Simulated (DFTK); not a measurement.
**NbB2 under changes of volume**

One of the cells (9.089 Å³/atom); the others are scaled copies at fixed shape and fractional positions:

```
CELL_PARAMETERS angstrom
3.08600 0.00000 0.00000
-1.54300 2.67255 0.00000
0.00000 0.00000 3.30600
ATOMIC_POSITIONS crystal
Nb 0.00000 0.00000 0.00000
B 0.66667 0.33333 0.50000
B 0.33333 0.66667 0.50000
```

* Program: DFTK 0.8.2
* Functional: PBEsol
* Potentials or basis: dojo.nc.sr.pbesol.v0_4_1.standard.upf (PBEsol)
* Cutoff: 1116 eV
* k mesh: 10 × 10 × 8
* Occupations: fermi-dirac, width 0.05 eV
* Spin: no spin polarisation

| volume (Å³/atom) | energy over the lowest point (meV/atom) | pressure (GPa) |
| --- | --- | --- |
| 8.543 | 37.93 | 22.3 |
| 8.725 | 17.08 | 14.5 |
| 8.907 | ? | ? |
| 9.089 | 0.00 | 1.0 |
| 9.271 | 2.24 | -4.8 |
| 9.452 | 10.76 | -10.1 |
| 9.634 | 24.98 | -14.9 |

Task: What does the run at 8.907 Å³/atom give?

Result: Energy over the lowest point 4.71 meV/atom; pressure 7.4 GPa.

Worked out: A Birch-Murnaghan fit of order 3 (a polynomial in V^(-2/3)) to the other rows has its minimum at 9.12 Å³/atom with B0 = V·E''(V) = 302 GPa and B' = 3.9 at fixed shape and positions, which overstates the stiffness. It gives 4.70 meV/atom at 8.907 Å³/atom, against the run's 4.71, and -dE/dV = 7.4 GPa, against 7.4.

Energies are extrapolated to zero smearing.

Run times: 7 timed runs behind this (PBEsol single point; inputs of 3 atoms) took 47 to 55 s of wall time each (median 50 s), on one thread of Intel Xeon 6975P-C (Granite Rapids). Launch command: `julia --threads=1 run.jl`. The hosts were shared with other jobs.
